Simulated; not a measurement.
Method: DFT r2SCAN, scalar-relativistic, plane waves, PAW. All cells share a 500 eV cutoff and Γ-centred k meshes spaced at most 0.3 Å⁻¹ (0.19 for metals, 2π included).

These are static lattice energies at zero pressure. Only the structures computed here compete, so a lower one can exist. The k mesh leaves about 4 meV/atom of noise in metals. No run is spin-polarised.

Task: Which is lower for CuSe2, the marcasite or the pyrite structure, and by how much?

Result: The marcasite structure, by 8 meV/atom. It takes 19.6 Å³/atom against 19.2.

Time and hardware: 5 of the runs behind this (r2SCAN cell relaxation) took 28 s to 10 min of wall time each (median 77 s), on 1 to 4 threads of Arm Neoverse V1 or Intel Xeon Platinum 8259CL (Skylake/Cascade Lake), where recorded. Some shared hosts; development build.
